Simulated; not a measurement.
# ZnS (F-43m): B in place of Zn, part 2 of 2

What happens around B in place of Zn in ZnS (F-43m)? The defect sits in a supercell of 32 host atoms, whose cell is held, in several charge states.

DFT PBE, scalar-relativistic, plane waves, PAW. The steps go on from the part before.

## (6) More of the same log: B_Zn, charge +1, atoms relaxed at the host's cell

The log, continued:

```text
  atom  17  S     -0.01068347     0.01068347     0.01068347
  atom  18  S     -0.00845553    -0.00495525     0.00495525
  atom  19  S     -0.00495525     0.00495525    -0.00845553
  atom  20  S     -0.00495525    -0.00845553     0.00495525
  atom  21  S      0.01068347     0.01068347    -0.01068347
  atom  22  S     -0.01068347    -0.01068347    -0.01068347
  atom  23  S      0.00495525     0.00495525     0.00845553
  atom  24  S     -0.00495525    -0.00495525     0.00845553
  atom  25  S      0.00495525     0.00845553     0.00495525
  atom  26  S      0.00495525    -0.00845553    -0.00495525
  atom  27  S     -0.00495525     0.00845553    -0.00495525
  atom  28  S      0.00495525    -0.00495525    -0.00845553
  atom  29  S      0.00845553     0.00495525     0.00495525
  atom  30  S      0.01068347    -0.01068347     0.01068347
  atom  31  S     -0.00845553     0.00495525    -0.00495525
  atom  32  S      0.00845553    -0.00495525    -0.00495525
  max |Σ_I F_I| component: 1.04e-17 eV/Å
--- Charged-cell corrections in eV (Makov–Payne, q = +1.000 e, ε = 9.373) ---
  F (periodic)     = -64405.175012  (uncorrected; the corrections below are reported, never added to it)
  E_corr1          = +0.256822  (monopole, q²α_M/2εL)
  F Makov-Payne    = -64404.918190  (F + E_corr1; no measured alignment; for a localised charge, not one spread in a band: unchecked)
  no potential alignment in this run, which stands beside a crystal: run the host's input off dft write-host-input, and read the two finished runs by dft place-levels (neither reads a slab, a wire or a sheet, whose cell leaves a vacuum)
--- Band table (eV) ---
  k-point 0: bands = ["-8.2045", "-7.1792", "-7.1792", "-7.1792", "-6.7849", "-6.7849", "-6.7849", "-6.7652", "-6.5536", "-6.5536", "-6.5536", "-6.5420", "-6.5420", "-6.5410", "-6.5410", "-6.5410", "-1.6673", "-0.8261", "-0.8261", "-0.8261", "-0.8023", "-0.8023", "-0.7875", "-0.7848", "-0.7848", "-0.7848", "-0.7847", "-0.7847", "-0.7847", "-0.7727", "-0.7727", "-0.7727", "-0.7717", "-0.7717", "-0.7717", "-0.7022", "-0.7022", "-0.7022", "-0.6994", "-0.6994", "-0.6794", "-0.6664", "-0.6612", "-0.6612", "-0.6612", "-0.6114", "-0.6114", "-0.6114", "-0.6047", "-0.6047", "-0.5883", "-0.5883", "-0.5883", "-0.5351", "-0.5351", "-0.5351", "-0.5118", "-0.5118", "-0.5118", "-0.5080", "-0.5080", "-0.4299", "-0.4299", "-0.4299", "-0.4298", "-0.4022", "-0.4022", "-0.4022", "-0.4014", "-0.4014", "-0.3830", "-0.3830", "-0.3830", "-0.3643", "-0.3643", "-0.3643", "-0.3609", "-0.3497", "-0.3497", "-0.3497", "-0.3390", "-0.3390", "-0.3390", "-0.2522", "-0.2522", "-0.2522", "-0.2282", "-0.2282", "-0.2278", "-0.2278", "-0.2278", "0.0361", "0.6029", "0.6029", "0.6029", "0.9991", "0.9991", "0.9991", "1.0591", "1.0591", "1.1650", "1.1650", "1.1650", "1.9622", "1.9622", "1.9622", "2.4271", "2.7290", "2.7290", "2.7290", "2.8505", "2.8505", "2.9678", "3.0383", "3.0383", "3.0383", "3.1994", "3.1994", "3.1994", "3.5148", "3.5148", "3.5148", "3.8206", "3.8206", "3.8206", "3.8811", "3.8811", "3.9235", "3.9491", "3.9491", "3.9491", "4.6487", "4.6487", "4.6487", "4.8997", "4.8997", "4.9461", "4.9461", "4.9461", "8.3325", "8.4689", "8.4689", "8.4689", "9.2582", "9.2582", "9.2943", "9.3441", "9.3441", "9.3441", "9.6882", "9.6882", "9.6882", "9.8261", "9.8261", "9.8261", "10.8015", "10.8015", "10.8015", "10.8570", "10.8570", "10.8570", "11.1684", "11.1684", "11.1684", "11.2156", "11.4123", "11.4123", "11.6562", "11.6562", "11.6562", "12.0757"]
  k-point 1: bands = ["-8.2120", "-7.2791", "-7.0048", "-7.0048", "-6.9232", "-6.8569", "-6.7932", "-6.7932", "-6.7437", "-6.6466", "-6.5585", "-6.5495", "-6.5495", "-6.4757", "-6.4191", "-6.4191", "-1.6655", "-0.8543", "-0.8479", "-0.8268", "-0.8264", "-0.8264", "-0.8197", "-0.7913", "-0.7913", "-0.7736", "-0.7577", "-0.7532", "-0.7529", "-0.7525", "-0.7525", "-0.7426", "-0.7391", "-0.7391", "-0.7285", "-0.7275", "-0.7275", "-0.7273", "-0.7170", "-0.7035", "-0.7035", "-0.6801", "-0.6712", "-0.6680", "-0.6680", "-0.6580", "-0.6132", "-0.6132", "-0.6077", "-0.6073", "-0.5746", "-0.5746", "-0.5509", "-0.5509", "-0.5280", "-0.5157", "-0.4900", "-0.4594", "-0.4594", "-0.4493", "-0.4421", "-0.4320", "-0.4302", "-0.4302", "-0.4179", "-0.4174", "-0.4174", "-0.4172", "-0.4144", "-0.4056", "-0.4056", "-0.4003", "-0.3958", "-0.3842", "-0.3814", "-0.3814", "-0.3689", "-0.3603", "-0.3559", "-0.3522", "-0.3522", "-0.3493", "-0.3407", "-0.3392", "-0.3291", "-0.2713", "-0.2357", "-0.2357", "-0.1655", "-0.1304", "-0.1304", "-0.1197", "0.5771", "0.5771", "0.6268", "0.9108", "0.9748", "0.9858", "1.0656", "1.0656", "1.1505", "1.3801", "1.6949", "1.6949", "1.9109", "2.0294", "2.3505", "2.3710", "2.3710", "2.4890", "2.6121", "2.8445", "2.8445", "2.9744", "3.2863", "3.2863", "3.3276", "3.5084", "3.6551", "3.6551", "3.7211", "3.7211", "3.7432", "3.7541", "3.7934", "3.8570", "3.8570", "3.9023", "4.1128", "4.2829", "4.2829", "4.3283", "4.3910", "4.5437", "4.5437", "4.5641", "4.6194", "4.9159", "4.9159", "8.3379", "8.5846", "8.8745", "9.0302", "9.0302", "9.3055", "9.3953", "9.3953", "9.4534", "9.6506", "9.7400", "9.8679", "9.8882", "9.8882", "10.0565", "10.2961", "10.3145", "10.3145", "10.4913", "10.5040", "10.5040", "10.5594", "10.9890", "11.1047", "11.2678", "11.3957", "11.3957", "11.4875", "11.6517", "11.6517", "11.8217", "11.8615"]
--- Relaxed structure (3 steps of the walk, 3 accepted, 0 SCFs on fresh bases) ---
  F+E_penalty+E_count = -64405.17501202 eV   max|allowed force component| = 1.068e-2 eV/Å
  atoms:
    - { symbol: B, position: [0.25000000000000006, 0.5, 0.25] }
    - { symbol: Zn, position: [0.5011225739670992, 0.25888852445441923, 0.25000000000000006] }
    - { symbol: Zn, position: [0.75, 0.0, 0.24999999999999994] }
    - { symbol: Zn, position: [0.7500000000000001, 0.5, 0.7500000000000001] }
    - { symbol: Zn, position: [0.008888524454419181, 0.49999999999999994, 0.5011225739670991] }
    - { symbol: Zn, position: [0.25, 0.2588885244544192, 0.5011225739670992] }
    - { symbol: Zn, position: [0.4911114755455808, -0.007765950487320009, 0.4911114755455808] }
    - { symbol: Zn, position: [0.74223404951268, 0.7411114755455808, 0.4911114755455808] }
    - { symbol: Zn, position: [1.008888524454419, 0.751122573967099, 0.24999999999999997] }
    - { symbol: Zn, position: [0.5011225739670991, 0.49999999999999994, 0.008888524454419195] }
    - { symbol: Zn, position: [0.75776595048732, 0.24887742603290086, -0.001122573967099194] }
    - { symbol: Zn, position: [-0.001122573967099194, 0.24887742603290097, 0.75776595048732] }
    - { symbol: Zn, position: [0.24999999999999997, 1.0, 0.75] }
    - { symbol: Zn, position: [0.4911114755455808, 0.7411114755455808, 0.74223404951268] }
    - { symbol: Zn, position: [-0.001122573967099155, 0.007765950487320039, -0.001122573967099155] }
    - { symbol: Zn, position: [0.24999999999999992, 0.7511225739670992, 0.008888524454419205] }
    - { symbol: S, position: [0.25000000000000006, 0.5, 0.03688081833999608] }
    - { symbol: S, position: [0.5058880489210139, 0.2506479435039624, 0.0006479435039624115] }
    - { symbol: S, position: [0.7447598945829486, -0.005240105417051499, -0.005888048921013744] }
    - { symbol: S, position: [0.7552401054170516, 0.5, 0.49935205649603776] }
    - { symbol: S, position: [0.03688081833999608, 0.5, 0.25000000000000006] }
    - { symbol: S, position: [0.25, 0.28688081833999607, 0.25] }
    - { symbol: S, position: [0.49935205649603776, 0.005240105417051458, 0.25000000000000006] }
    - { symbol: S, position: [0.7552401054170517, 0.7493520564960376, 0.25] }
    - { symbol: S, position: [0.000647943503962245, 0.7558880489210138, 0.000647943503962245] }
    - { symbol: S, position: [0.49935205649603776, 0.5, 0.7552401054170516] }
    - { symbol: S, position: [0.7447598945829486, 0.24411195107898617, 0.7447598945829486] }
    - { symbol: S, position: [0.0006479435039624115, 0.25064794350396236, 0.5058880489210138] }
    - { symbol: S, position: [0.25000000000000006, 0.005240105417051458, 0.49935205649603776] }
    - { symbol: S, position: [0.46311918166000393, 0.7131191816600039, 0.46311918166000393] }
    - { symbol: S, position: [-0.005888048921013744, -0.005240105417051499, 0.7447598945829486] }
    - { symbol: S, position: [0.24999999999999994, 0.7493520564960376, 0.7552401054170517] }
```

Wall time 19 s (8 threads of Arm Neoverse V2, shared host); peak memory 1.4 GiB.

Relaxation path:

| step | energy from step 1 (eV/cell) | largest force component (eV/Å) |
| --- | --- | --- |
| 1 | 0.0000 | 0.0787 |
| 2 | -0.0147 | 0.0450 |
| 3 | -0.0176 | 0.0107 |

Step 1 is the start.

The largest move, 0.02 Å, is shared by several atoms, Zn7 among them.

Result: free energy -64405.175 eV, gap on the mesh 3.39 eV.

Density in a lattice plane of the grid's cell (edges 9.43 and 9.43 Å, at 0.500 of the third edge), which holds B and Zn and S.

Values in e/Å³, 12 rows by 12 columns:
```
 0.02  0.08  0.32  0.27  0.11  0.33  0.61  0.19  0.05  0.03  0.06  0.04
 0.02  0.03  0.04  0.02  0.04  0.28  1.10  0.70  0.20  0.70  0.42  0.06
 0.01  0.02  0.02  0.01  0.07  0.85 -0.01  0.96  0.74 46.00  0.70  0.03
 0.04  0.07  0.05  0.03  0.11  0.63  0.73  0.22  0.42  0.74  0.20  0.05
 0.64  0.53  0.08  0.03  0.05  0.10  0.06  0.04  0.22  0.96  0.70  0.19
42.78  1.04  0.03 -0.01  0.02  0.02  0.01  0.06  0.73 -0.01  1.10  0.61
 0.75  0.24  0.07  0.04  0.09  0.06  0.02  0.10  0.63  0.85  0.28  0.33
 0.65  0.94  0.33  0.33  0.33  0.09  0.02  0.05  0.11  0.07  0.04  0.11
 0.71  1.03  0.75  0.21  0.33  0.04 -0.01  0.03  0.03  0.01  0.02  0.27
 0.94  0.47  0.33  0.75  0.33  0.07  0.03  0.08  0.05  0.02  0.04  0.32
 0.09  0.06  0.47  1.03  0.94  0.24  1.04  0.53  0.07  0.02  0.03  0.08
 0.01  0.09  0.94  0.71  0.65  0.75 42.78  0.64  0.04  0.01  0.02  0.02
```
Columns run along the first of these edges and rows up along the second, over one cell in 12 and 12 even steps from the bottom left corner. Atoms in the plane (fractional): B at (0.25, 0.25), Zn at (0.75, 0.75), Zn at (0.01, 0.50), Zn at (0.50, 0.01), S at (0.25, 0.04), S at (0.76, 0.50), S at (0.04, 0.25), S at (0.50, 0.76).

ELF in the same plane.

Ten even steps from ' ' (0.00) to '@' (0.91):
```
    ==%%@@%%##%%++....    ......                
    ::++****==--......::--++++==..  ........    
      ......      ::++%%@@@@@@##--..::......    
                ..++%%%%++**@@%%::..    ......  
                ::##%%--  ++@@++..      ....    
                --##@@##**@@%%::..    ......    
........        --##%%%%%%##==......::--++==..  
::........      ..--====--..  ..--##@@@@@@##--..
    ......                    ==%%@@##**@@%%::..
    ......                  ..**%%==  --@@##..  
  ........                  ::##%%##==%%@@==..  
..--++++::    ......        ::**%%%%%%%%**::....
%%@@@@%%++----====::        ..--++++==--..  ..==
@@****@@%%**::--++::                        ==%%
::  ++@@@@--  ..==..                      ::**##
**++%%%%##--++##++::                      --##%%
@@%%**--==%%@@@@##++--..........          --##@@
**--  ..##@@%%##@@%%--..::........        ..==**
    ..++%%++  ==@@%%....    ......            ..
    --%%@@++::%%@@--..      ::..                
```
Columns run along the first of these edges and rows up along the second, over one cell in 24 and 20 even steps from the bottom left corner. Atoms in the plane (fractional): B at (0.25, 0.25), Zn at (0.75, 0.75), Zn at (0.01, 0.50), Zn at (0.50, 0.01), S at (0.25, 0.04), S at (0.76, 0.50), S at (0.04, 0.25), S at (0.50, 0.76).

Both are smooth fields of the valence electrons: close to the nuclei they are not physical.

The highest ELF values outside the cores: 0.92 on the B–S line, 1.0 Å from B; 0.91 in the shell around S, 0.8 Å from S; 0.91 on the S–Zn line, 0.9 Å from S.

## (7) How the shell moved

| state | neighbours of the first change (round the atom where it ends) | largest move from the ideal sites (Å) | cell moment (μB) | gap on the mesh (eV) |
| --- | --- | --- | --- | --- |
| ideal sites | 4 S at 2.36 Å |  | 0.00 |  |
| charge 0 | 4 S at 2.02 Å | 0.34 | 0.93 | 0.04 |
| charge +1 | 4 S at 2.01 Å | 0.35 | 0.00 | 3.39 |

## (8) Charge states against the Fermi level

dft place-levels adds the point-charge and alignment terms and sets the Fermi level at the host's valence top:

| charge | point-charge term (eV) | alignment (eV) | energy over the neutral state (eV) |
| --- | --- | --- | --- |
| +1 | 0.26 | -0.16 | -2.69 |
| 0 | 0.00 | 0.00 | 0.00 |

| Fermi level (eV) | lowest charge |
| --- | --- |
| 0.00 | +1 |
| 0.25 | +1 |
| 0.50 | +1 |
| 0.76 | +1 |
| 1.01 | +1 |
| 1.26 | +1 |
| 1.51 | +1 |
| 1.77 | +1 |
| 2.02 | +1 |

## (9) What came out

What follows sums up all 2 parts.

```
                              quantity           value
             formation energy, neutral         3.77 eV
                 largest move, neutral          0.34 Å
                              host gap         2.02 eV
transition levels over the valence top  (+1/0) 2.69 eV
```

What this shows: With atoms taken from and given to the elements' standard states, the neutral defect costs 3.77 eV; that is one limit of the chemical potentials, and it holds no correction for gases. In the neutral cell the 4 nearest neighbours move in by 0.34 Å on average. With charge the mean shift is -0.35 Å at +1. Charge +1 is lowest over the whole gap. The level (+1/0) falls outside the gap. The program doubts the potential alignment. The levels are placed in the host's semilocal Kohn-Sham gap. A cell of 32 atoms is small: the defect feels its images, and no test of size was made.
